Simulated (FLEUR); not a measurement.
Crystal: SiC (Moissanite 3C).

```
Si C
1.0
     0.00000    2.17900    2.17900
     2.17900    0.00000    2.17900
     2.17900    2.17900    0.00000
Si C
1 1
Cartesian
  0.0000 0.0000 0.0000
  3.2685 3.2685 3.2685
```

Base run:

```yaml
Program: FLEUR MaX-R8.1 (later development tree)
Functional: Wu-Cohen GGA
Potentials_or_basis: all-electron
Basis: FLAPW
Kmax: 5.54 1/bohr
k_mesh: 10 × 10 × 10
Occupations: fermi-dirac, width 0.05 eV
Spin: no spin polarisation
```

Its results: band gap on the k mesh 1.28 eV, indirect (least direct gap 4.48 eV).

Question: The run is repeated on the same cell with these changes: functional from Wu-Cohen GGA to PBE. What comes out?

Answer: Band gap on the k mesh 1.36 eV, indirect (least direct gap 4.55 eV).

Time and hardware: of two timed runs behind this, the shorter needed 55 s of wall time and the longer 82 s, on one thread of Arm Neoverse V1 or Intel Xeon Platinum 8488C (Sapphire Rapids). Shared hosts.
